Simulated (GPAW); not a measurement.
# CuPd (Skaergaardite) (Pm-3m) in GPAW: a series of runs, part 2 of 2

GPAW 26.7.0. The steps go on from the part before.

## Step 3: Single point, PBEsol

Input file run.py:

```python
from ase.dft.bandgap import bandgap
from ase.io import read, write
from ase.units import Bohr, GPa
from gpaw import GPAW, PW, setup_paths
from gpaw.elf import elf_from_dft_calculation

setup_paths.insert(0, '.')

atoms = read('POSCAR')

calc = GPAW(mode=PW(600),
            xc='PBEsol',
            kpts={'size': (9, 9, 9), 'gamma': True},
            occupations={'name': 'methfessel-paxton', 'order': 0, 'width': 0.05},
            nbands=26,
            convergence={'density': 1e-05, 'energy': 1e-05},
            maxiter=150,
            txt='gpaw.txt')
atoms.calc = calc
energy = atoms.get_potential_energy()
forces = atoms.get_forces()
stress = atoms.get_stress()
calc.write('gs.gpw')
write('result.traj', atoms)
print(f'Energy: {energy:.6f} eV')
print('Forces (eV/A):')
print(forces.round(4))
print('Stress (GPa):', (stress / GPa).round(3))
print('Fermi level:', round(calc.get_fermi_level(), 4), 'eV')
print(f'Gap: {bandgap(calc)[0]:.4f} eV, direct: {bandgap(calc, direct=True)[0]:.4f} eV')

# fields on the real-space grid
write('density.cube', atoms, data=calc.get_pseudo_density() * Bohr**3)
write('potential.cube', atoms, data=calc.get_electrostatic_potential())
write('elf.cube', atoms, data=elf_from_dft_calculation(calc).data)
```

Input file POSCAR:

```
CuPd
1.0
    2.9880000000      0.0000000000      0.0000000000
    0.0000000000      2.9880000000      0.0000000000
    0.0000000000      0.0000000000      2.9880000000
Pd Cu
1 1
Direct
    0.5000000000      0.5000000000      0.5000000000
    0.0000000000      0.0000000000      0.0000000000
```

Potentials or basis: PAW data sets generated in the run's folder for this functional, pw.

Started as:

```
$ gpaw-setup -f PBEsol Cu Pd
$ OMP_NUM_THREADS=1 python run.py
```

gpaw.txt:

```text
__  _  _
 | _ |_)|_||  |
 |__||  | ||/\| - 26.7.0

Input parameters:
  mode=PW(ecut=600.0),
  convergence={'density': 1e-05, 'energy': 1e-05},
  kpts=MonkhorstPack(size=(9, 9, 9), gamma=True),
  maxiter=150,
  nbands=26,
  occupations=Occupations(name='methfessel-paxton', order=0, width=0.05),
  xc=XC(name='PBEsol')

Diagonalizing LCAO Hamiltonian
Converting LCAO to pw mode
   .------.
  /|      |
 * |      |
 | |  Pd  |
 | .------.
 |/      /
 Cu-----*

Atoms  # Å, Bohr magnetons
|   | symbol |        x |        y |        z |    initial magnetic moments |
|---|--------|----------|----------|----------|-----------------------------|
| 0 |     Pd | 1.494000 | 1.494000 | 1.494000 | ( 0.0000,  0.0000,  0.0000) |
| 1 |     Cu | 0.000000 | 0.000000 | 0.000000 | ( 0.0000,  0.0000,  0.0000) |

Unit cell  # Å
| periodic |        x |        y |        z |  lengths |    angles |
|----------|----------|----------|----------|----------|-----------|
|      yes | 2.988000 | 0.000000 | 0.000000 | 2.988000 | 90.000000 |
|      yes | 0.000000 | 2.988000 | 0.000000 | 2.988000 | 90.000000 |
|      yes | 0.000000 | 0.000000 | 2.988000 | 2.988000 | 90.000000 |

Number of symmetries: 48
Symmetry operations  # r_c * U_cc + t_c -> r_c
|    | kind |            matrix            |
|----|------|------------------------------|
|  0 |  E   |  1, 0, 0,  0, 1, 0,  0, 0, 1 |
|  1 |  σ   |  1, 0, 0,  0, 1, 0,  0, 0,-1 |
|  2 |  σ   |  1, 0, 0,  0, 0, 1,  0, 1, 0 |
|  3 |  C4  |  1, 0, 0,  0, 0, 1,  0,-1, 0 |
|  4 |  C4  |  1, 0, 0,  0, 0,-1,  0, 1, 0 |
|  5 |  σ   |  1, 0, 0,  0, 0,-1,  0,-1, 0 |
|  6 |  σ   |  1, 0, 0,  0,-1, 0,  0, 0, 1 |
|  7 |  C2  |  1, 0, 0,  0,-1, 0,  0, 0,-1 |
|  8 |  σ   |  0, 1, 0,  1, 0, 0,  0, 0, 1 |
|  9 |  C2  |  0, 1, 0,  1, 0, 0,  0, 0,-1 |
| 10 |  C3  |  0, 1, 0,  0, 0, 1,  1, 0, 0 |
| 11 |  S6  |  0, 1, 0,  0, 0, 1, -1, 0, 0 |
| 12 |  S6  |  0, 1, 0,  0, 0,-1,  1, 0, 0 |
| 13 |  C3  |  0, 1, 0,  0, 0,-1, -1, 0, 0 |
| 14 |  C4  |  0, 1, 0, -1, 0, 0,  0, 0, 1 |
| 15 |  S4  |  0, 1, 0, -1, 0, 0,  0, 0,-1 |
| 16 |  C3  |  0, 0, 1,  1, 0, 0,  0, 1, 0 |
| 17 |  S6  |  0, 0, 1,  1, 0, 0,  0,-1, 0 |
| 18 |  σ   |  0, 0, 1,  0, 1, 0,  1, 0, 0 |
| 19 |  C4  |  0, 0, 1,  0, 1, 0, -1, 0, 0 |
| 20 |  C2  |  0, 0, 1,  0,-1, 0,  1, 0, 0 |
| 21 |  S4  |  0, 0, 1,  0,-1, 0, -1, 0, 0 |
| 22 |  S6  |  0, 0, 1, -1, 0, 0,  0, 1, 0 |
| 23 |  C3  |  0, 0, 1, -1, 0, 0,  0,-1, 0 |
| 24 |  S6  |  0, 0,-1,  1, 0, 0,  0, 1, 0 |
| 25 |  C3  |  0, 0,-1,  1, 0, 0,  0,-1, 0 |
| 26 |  C4  |  0, 0,-1,  0, 1, 0,  1, 0, 0 |
| 27 |  σ   |  0, 0,-1,  0, 1, 0, -1, 0, 0 |
| 28 |  S4  |  0, 0,-1,  0,-1, 0,  1, 0, 0 |
| 29 |  C2  |  0, 0,-1,  0,-1, 0, -1, 0, 0 |
| 30 |  C3  |  0, 0,-1, -1, 0, 0,  0, 1, 0 |
| 31 |  S6  |  0, 0,-1, -1, 0, 0,  0,-1, 0 |
| 32 |  C4  |  0,-1, 0,  1, 0, 0,  0, 0, 1 |
| 33 |  S4  |  0,-1, 0,  1, 0, 0,  0, 0,-1 |
| 34 |  S6  |  0,-1, 0,  0, 0, 1,  1, 0, 0 |
| 35 |  C3  |  0,-1, 0,  0, 0, 1, -1, 0, 0 |
| 36 |  C3  |  0,-1, 0,  0, 0,-1,  1, 0, 0 |
| 37 |  S6  |  0,-1, 0,  0, 0,-1, -1, 0, 0 |
| 38 |  σ   |  0,-1, 0, -1, 0, 0,  0, 0, 1 |
| 39 |  C2  |  0,-1, 0, -1, 0, 0,  0, 0,-1 |
| 40 |  σ   | -1, 0, 0,  0, 1, 0,  0, 0, 1 |
| 41 |  C2  | -1, 0, 0,  0, 1, 0,  0, 0,-1 |
| 42 |  C2  | -1, 0, 0,  0, 0, 1,  0, 1, 0 |
| 43 |  S4  | -1, 0, 0,  0, 0, 1,  0,-1, 0 |
| 44 |  S4  | -1, 0, 0,  0, 0,-1,  0, 1, 0 |
| 45 |  C2  | -1, 0, 0,  0, 0,-1,  0,-1, 0 |
| 46 |  C2  | -1, 0, 0,  0,-1, 0,  0, 0, 1 |
| 47 |  i   | -1, 0, 0,  0,-1, 0,  0, 0,-1 |

BZ-sampling:
  Number of BZ points: 729
  Number of IBZ points: 35

  Monkhorst-Pack size: [9, 9, 9]
  Monkhorst-Pack shift: [0, 0, 0]

K-points  # in reciprocal-cell coordinates
|     |                                coordinates |     weight |
|-----|--------------------------------------------|------------|
|   0 | (  0.00000000,   0.00000000,   0.00000000) | 0.00137174 |
|   1 | (  0.11111111,   0.00000000,   0.00000000) | 0.00823045 |
|   2 | (  0.11111111,   0.11111111,   0.00000000) | 0.01646091 |
|   3 | (  0.11111111,   0.11111111,   0.11111111) | 0.01097394 |
|   4 | (  0.22222222,   0.00000000,   0.00000000) | 0.00823045 |
|   5 | (  0.22222222,   0.11111111,   0.00000000) | 0.03292181 |
|   6 | (  0.22222222,   0.11111111,   0.11111111) | 0.03292181 |
|   7 | (  0.22222222,   0.22222222,   0.00000000) | 0.01646091 |
|   8 | (  0.22222222,   0.22222222,   0.11111111) | 0.03292181 |
|   9 | (  0.22222222,   0.22222222,   0.22222222) | 0.01097394 |
| ... |                                            |            |
|  34 | (  0.44444444,   0.44444444,   0.44444444) | 0.01097394 |

Plane wave coefficients: 905
Cutoff: 600.0 eV

Spin-components: 1 (collinear spins)
Bands:           26
Projectors:      12
Spin-degeneracy: 2
Datatype:        complex128

Parallelization:
  kpt:    1
  domain: 1
  band:   1

Density:
  Valence electrons: 27.0
  Components: 1
  Grid points: [18 18 18]
  Charge: 0.0  # |e|

Potential:
  Grid points: [18 18 18]

species:
  Pd:
    name:    Palladium
    Z:       46.0
    valence: 16
    core:    30
    charge:  0.0  # [|e|]
    compensation charges:
      type: gauss
      rc: 0.38  # [Å]
      lmax: 2
    cutoffs:
      filter: 2.38  # [Å]
      core: 2.28  # [Å]
    projectors
    | kind |    occ | energy [eV] | rcut [Å] |
    |------|--------|-------------|----------|
    |   5s |  0.000 |      -3.290 |    1.228 |
    |   4p |  6.000 |     -51.151 |    1.360 |
    |   5p |  0.000 |      -0.235 |    1.360 |
    |   4d | 10.000 |      -4.049 |    1.228 |
    |    s |        |      23.922 |    1.228 |
    |    d |        |      23.162 |    1.228 |

    Using partial waves for Pd as LCAO basis

  Cu:
    name:    Copper
    Z:       29.0
    valence: 11
    core:    18
    charge:  0.0  # [|e|]
    compensation charges:
      type: gauss
      rc: 0.33  # [Å]
      lmax: 2
    cutoffs:
      filter: 2.06  # [Å]
      core: 2.43  # [Å]
    projectors
    | kind |    occ | energy [eV] | rcut [Å] |
    |------|--------|-------------|----------|
    |   4s |  1.000 |      -4.607 |    1.164 |
    |   4p |  0.000 |      -0.637 |    1.164 |
    |   3d | 10.000 |      -5.060 |    1.058 |
    |    s |        |      22.604 |    1.164 |
    |    p |        |      26.574 |    1.164 |
    |    d |        |      22.151 |    1.058 |

    Using partial waves for Cu as LCAO basis

Reference energy: -182145.080676  # eV

eigensolver:
  PPCG
  Converge bands: occupied
  niter=2

density mixing:
  MSR1-Mixer
  Pratt-step length: 0.05
  Maximum mixing coefficient: 0.75
  Old densities: 10
  SVD Regularization: 0.005
  Good broyden scale: 1.0
  Trust region scale: 1.0
  Backstep threshold: 4.0
  History deletion threshold: 6.0
  Fourier metric: weight=20.0, sigma=0.015

occupation numbers:
  Methfessel-Paxton:
    width: 0.0500  # eV
    order: 0

poisson solver:
  ecut: 4800.0  # eV

xc functional:
  name: PBEsol with 2 nearest neighbor stencil

convergence criteria:
- Maximum integral of absolute [dens]ity change: 1e-05 electrons / valence electron
- Maximum [total energy] change in last 3 cyles: 1e-05 eV / valence electron
- Maximum integral of absolute [eigenst]ate change: 4e-08 eV^2 / valence electron
maximum number of iterations: 150

SCF iterations
|iter     | |      energy | eigst |  dens |
|---------|-|-------------|-------|-------|
|iter:   1| |  -11.263286 | -0.02 |       |
|iter:   2| |  -10.569678 | -2.45 | -0.92 |
|iter:   3| |   -9.513746 | -1.37 | -0.99 |
|iter:   4| |   -9.056083 | -2.35 | -1.41 |
|iter:   5| |   -9.041864 | -3.82 | -2.04 |
|iter:   6| |   -9.030498 | -3.38 | -2.15 |
|iter:   7| |   -9.030081 | -5.08 | -2.82 |
|iter:   8| |   -9.030091 | -6.51 | -3.87 |
|iter:   9| |   -9.030092c| -6.75 | -4.07 |
|iter:  10| |   -9.030092c| -8.27c| -5.29c|

Converged in 10 steps
Energy contributions relative to reference atoms: (reference = -182145.080676)

Energy contributions:
  Kinetic:         -16.744217
  Coulomb:           9.396625
  Zero:             -0.103640
  External:          0.000000
  Xc:               -1.577609
  Entropy:          -0.002503
  Spinorbit:         0.000000
  ----------------------------
  Free energy:      -9.031344
  Extrapolated:     -9.030092

dipole moment: (-6.506456, -6.506456, -6.506456)  # |e|*Ang

Fermi level: 8.182
Eigenvalues  # (at kpt = [0.000, 0.000, 0.000])
| band index |      eig [eV] | occ [0-2] |
|------------|---------------|-----------|
|          0 |       -41.228 |     2.000 |
|        ... |               |           |
|          6 |         5.796 |     2.000 |
|          7 |         5.796 |     2.000 |
|          8 |         5.796 |     2.000 |
|          9 |         7.112 |     2.000 |
|         10 |         7.112 |     2.000 |
|         11 |         8.099 |     1.981 |
[... 8 lines left out ...]
|         20 |        30.655 |     0.000 |
|         21 |        30.655 |     0.000 |
|        ... |               |           |
|         25 |        39.233 |     0.000 |

No gap
No difference between direct/indirect transitions

Forces  # eV/Ang
|       x |       y |        z |
|---------|---------|----------|
| 0.00000 | 0.00000 | -0.00000 |  # Pd   0
| 0.00000 | 0.00000 |  0.00000 |  # Cu   1

Stress tensor  # eV/Ang^3
|        x |        y |        z |
|----------|----------|----------|
| 0.021813 | 0.000000 | 0.000000 |
| 0.000000 | 0.021813 | 0.000000 |
| 0.000000 | 0.000000 | 0.021813 |

# Writing to gs.gpw (mode='')
```

Hardware: 1 thread of Intel Xeon at 2.70GHz, shared host.

What came out:

* Free energy: -9.0313 eV
* Pressure: -3.5 GPa
* Band gap on the k mesh: none (metal or under the smearing width)

Caveat: with these Cu and Au data sets, volumes or pressures lay over 1.5 % or 2 GPa off other programs in two to four cells of ten.
